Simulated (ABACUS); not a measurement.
# GdSe (Fm-3m) in ABACUS: notebook, part 2 of 2

ABACUS 3.10.1. The steps go on from the part before.

**4. Single point, PBE, collinear spin, ferromagnetic start**

The input, INPUT:

```
INPUT_PARAMETERS
suffix              GdSe
calculation         scf
basis_type          lcao
pseudo_dir          ./
orbital_dir         ./
symmetry            1
dft_functional      pbe
ecutwfc             100
pseudo_rcut         10
nspin               2
nbands              18
ks_solver           genelpa
smearing_method     fd
smearing_sigma      0.00367493
scf_thr             1e-07
scf_nmax            100
mixing_type         broyden
mixing_beta         0.4
cal_force           1
cal_stress          1
out_mul             1
```

The input, STRU:

```
ATOMIC_SPECIES
Gd 157.2500 Gd.upf
Se 78.9710 Se.upf

NUMERICAL_ORBITAL
Gd_confined-atom_8au_2s1p1d.orb
Se_confined-atom_7au_1s1p1d.orb

LATTICE_CONSTANT
1.8897261246

LATTICE_VECTORS
0.0000000000 2.8855000000 2.8855000000
2.8855000000 0.0000000000 2.8855000000
2.8855000000 2.8855000000 0.0000000000

ATOMIC_POSITIONS
Direct

Gd
0.0
1
0.0000000000 0.0000000000 0.0000000000 1 1 1 mag 0

Se
0.0
1
0.5000000000 0.5000000000 0.5000000000 1 1 1 mag 0
```

The input, KPT:

```
K_POINTS
0
Gamma
8 8 8 0 0 0
```

Potentials or basis: PseudoDojo NC SR 0.4.1 PBE standard, lanthanides 3+ (f in core), SZ LCAO (the cutoffs set its grid).

On the command line:

```bash
OMP_NUM_THREADS=1 mpirun -np 4 abacus > log
```

running log:

```text
ABACUS v3.10.1

               Atomic-orbital Based Ab-initio Computation at UStc

 ------------------------------------------------------------------------------------

 READING GENERAL INFORMATION
                           global_out_dir = OUT.GdSe/
                           global_in_card = INPUT
                               pseudo_dir = ./
                              orbital_dir = ./
                                    DSIZE = 4
                                    GSIZE = 1

 READING UNITCELL INFORMATION
                                    ntype = 2
                  lattice constant (Bohr) = 1.88973
              lattice constant (Angstrom) = 1

 READING ATOM TYPE 1
                               atom label = Gd
                      L=0, number of zeta = 2
                      L=1, number of zeta = 1
                      L=2, number of zeta = 1
             number of atom for this type = 1
               magnetization of element 1 = 0

 READING ATOM TYPE 2
                               atom label = Se
                      L=0, number of zeta = 1
                      L=1, number of zeta = 1
                      L=2, number of zeta = 1
             number of atom for this type = 1
               magnetization of element 2 = 0
          Autoset magnetism for this atom = 1
          Autoset magnetism for this atom = 1

                        TOTAL ATOM NUMBER = 2
DIRECT COORDINATES
    atom                   x                   y                   z     mag                  vx                  vy                  vz
taud_Gd1            0.0000000000        0.0000000000        0.0000000000  1.0000        0.0000000000        0.0000000000        0.0000000000
taud_Se1            0.5000000000        0.5000000000        0.5000000000  1.0000        0.0000000000        0.0000000000        0.0000000000

                          Volume (Bohr^3) = 324.257
                             Volume (A^3) = 48.0499

 Lattice vectors: (Cartesian coordinate: in unit of a_0)
                   +0             +2.8855             +2.8855
              +2.8855                  +0             +2.8855
              +2.8855             +2.8855                  +0
 Reciprocal vectors: (Cartesian coordinate: in unit of 2 pi/a_0)
             -0.17328            +0.17328            +0.17328
[... 231 lines left out ...]
                                ParaV.nnr = 6250
                                 init_chg = atomic

 LCAO ALGORITHM --------------- ION=   1  ELEC=   1--------------------------------
          total magnetism (Bohr mag/cell) = 0.250525
       absolute magnetism (Bohr mag/cell) = 0.250525
                        nelec for spin up = 13.6253
                      nelec for spin down = 13.3747
[... 181 lines left out ...]
 Density error is 4.95472156753e-08
----------------------------------------------------------
     Energy           Rydberg                 eV
----------------------------------------------------------
 E_KohnSham     -325.8413229170      -4433.2986355297
 E_KS(sigma->0) -325.8409426653      -4433.2934619394
 E_Harris       -325.8413213069      -4433.2986136224
 E_band         -29.2259207096       -397.6390509469
 E_one_elec     -144.9563127131      -1972.2318139677
 E_Hartree      82.2283040698        1118.7734722258
 E_xc           -69.4435081133       -944.8273994501
 E_Ewald        -193.6690456570      -2635.0025471572
 E_entropy(-TS) -0.0007605035        -0.0103471805
 E_descf        0.0000000000         0.0000000000
 E_exx          0.0000000000         0.0000000000
 E_Fermi        1.0376111746         14.1174242835
----------------------------------------------------------

 charge density convergence is achieved
 final etot is -4433.2986355 eV
 EFERMI = 14.117424284 eV

 STATE ENERGY(eV) AND OCCUPATIONS    NSPIN == 2
SPIN UP :
 1/29 kpoint (Cartesian) = 0.0000 0.0000 0.0000 (1390 pws)
       1       -34.6988     0.00195312
       2       -34.6988     0.00195312
       3       -34.6786     0.00195312
       4       -34.6786     0.00195312
       5       -34.6786     0.00195312
       6       -31.1783     0.00195312
[... 98 lines left out ...]
       5       -34.6785      0.0117188
       6       -31.1751      0.0117188
[... 10 lines left out ...]
      17        15.0338    1.28611e-10
      18        15.3700    1.54599e-13

[... levels at 52 further k points ...]

-------------------------------------------------
 Total Magnetism (uB)
-------------------------------------------------
                        Gd1         0.0000000016
                        Se1        -0.0000000313
-------------------------------------------------

 correction force for each atom along direction 1 is 5.21084e-15
 correction force for each atom along direction 2 is 4.58216e-15
 correction force for each atom along direction 3 is 1.74179e-14
------------------------------------------------------------------------------------------
 TOTAL-FORCE (eV/Angstrom)
------------------------------------------------------------------------------------------
                       Gd1         0.0000000000         0.0000000000         0.0000000000
                       Se1         0.0000000000         0.0000000000         0.0000000000
------------------------------------------------------------------------------------------

----------------------------------------------------------------
 TOTAL-STRESS (KBAR)
----------------------------------------------------------------
        70.5456843029        -0.0000000000        -0.0000000000
         0.0000000000        70.5456843029        -0.0000000000
         0.0000000000        -0.0000000000        70.5456843029
----------------------------------------------------------------
 TOTAL-PRESSURE: 70.545684 KBAR

 --------------------------------------------
 !FINAL_ETOT_IS -4433.2986355296916372 eV
 --------------------------------------------
```

stdout:

```text
ABACUS v3.10.1

               Atomic-orbital Based Ab-initio Computation at UStc

%%%%%%%%%%%%%%%%%%%%%%%%%%%%%%%%%%%%%%%%%%%%%%%%%%%%%%%%%%%%%%%%%%%%%%%%%%%%%%%%%%%%%%%%%%%%%%%%%%%%%%%%%
 Warning: the number of valence electrons in pseudopotential > 10 for Gd: [Xe] 4f7 5d1 6s2
[... 40 lines left out ...]
 TOTAL-STRESS (KBAR)
----------------------------------------------------------------
        70.5456843029        -0.0000000000        -0.0000000000
         0.0000000000        70.5456843029        -0.0000000000
         0.0000000000        -0.0000000000        70.5456843029
----------------------------------------------------------------
 TOTAL-PRESSURE: 70.545684 KBAR
```

mulliken.txt:

```text
 0
CALCULATE THE MULLIkEN ANALYSIS FOR EACH ATOM
 Total charge of spin 1:	13.5
 Total charge of spin 2:	13.5
 Total charge:	27
Decomposed Mulliken populations
[... 39 lines left out ...]
dxy                                    0              1.0000              1.0000              2.0000             -0.0000
SUM OVER M                                            4.9998              4.9998              9.9996             -0.0000
SUM OVER M+Zeta                                       4.9998              4.9998              9.9996             -0.0000

SUM OVER M+Zeta+L                                     8.2618              8.2618             16.5236             -0.0000

Total Charge on atom:                 Se             16.5236
Total Magnetism on atom:              Se             -0.0000
```

Wall time 4.7 s (4 MPI ranks of AMD EPYC 9B45 (Zen 5), shared host); peak memory 0.4 GiB.

The run converged, but some of its settings lie outside the range that counts as converged, so its numbers aren't taken as properties of the crystal.

Results:

| Quantity | Value |
| --- | --- |
| Free energy | -4433.2986 eV |
| Band gap on the k mesh | none (metal or under the smearing width) |
| Net moment | 0.00 μB per cell |
| Absolute moment | 0.00 μB per cell |
| Mulliken charges | Gd +0.52; Se -0.52 e |

Caveat: the atomic orbitals were generated for these runs and aren't a published set; Mulliken charges move with the basis; all typed moments are zero, and the program then starts from 1 μB on every atom; spin-orbit coupling is left out, which moves the levels of the heavy elements; the 4f electrons are frozen in the core as for a trivalent ion, so they carry no moment and show no levels; the basis of atomic orbitals isn't converged, which shifts pressures, moduli and gaps.
